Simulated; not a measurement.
## How far is PAW off for TiRh?

```
CELL_PARAMETERS angstrom
2.94061 0.00000 0.00000
0.00000 2.94061 0.00000
0.00000 0.00000 3.41097
ATOMIC_POSITIONS crystal
Ti 0.50000 0.50000 0.50000
Rh 0.00000 0.00000 0.00000
```

Atoms are numbered in the order listed.

The cell is the one relaxed in the Materials Project (mp-2583), not relaxed further here; entries there can be hypothetical.

Spin polarisation is left out, and whether a magnetic state lies lower isn't shown here.

Levels of theory: DFT, r2SCAN, PAW with the program's default frozen-core files, scalar-relativistic; DFT, r2SCAN, all-electron PAW with datasets made for the crystal, scalar-relativistic; DFT, r2SCAN, all-electron LAPW, scalar-relativistic.

For PAW: a Γ-centred 14×14×12 k mesh, Fermi–Dirac smearing of 0.05 eV, cutoff 500 eV, no spin polarisation; the PAW files were made with PBE, and the program remakes their frozen cores for this functional. The crystal-made all-electron datasets (AE datasets) take a cutoff of 260 eV at this cell. LAPW targets a basis error of 0.25 meV/atom. The runs share mesh, smearing and spin set-up. Plane-wave (PAW) pressures include the program's estimate of the Pulay term.

Stress and pressure are positive in compression.

Spin–orbit coupling is left out, which moves gradients at and beside heavy atoms by some per cent and at worst by a factor of two.

In a metal, gradients converge slowly with the k mesh: the values move by tens of per cent from one mesh to another, at times in sign, so only the comparison on one mesh counts.

Levels count from the Fermi level.

```tsv
quantity	PAW	AE datasets	LAPW
pressure (GPa)	-0.43	-0.44	-0.42
stress xx (GPa)	-0.07	-0.08	-0.05
stress zz (GPa)	-1.14	-1.16	-1.14
highest filled level at Z (eV)	-0.769	-0.770	-0.770
lowest empty level at Z (eV)	0.987	0.985	0.986
highest filled level at M (eV)	-0.237	-0.236	-0.236
lowest empty level at M (eV)	0.943	0.944	0.944
highest filled level at Γ (eV)	-1.725	-1.722	-1.723
lowest empty level at Γ (eV)	0.260	0.262	0.262
field gradient Vzz at Rh2 (10²¹ V/m²)	2.89	3.10	–
```

PAW's pressure differs from the LAPW value by about 0.01 GPa or less.

Timing: 3 timed runs behind this (inputs of 2 atoms) needed 38 s to 1.7 min of wall time each, on one thread (processor not recorded). The program was a development build.
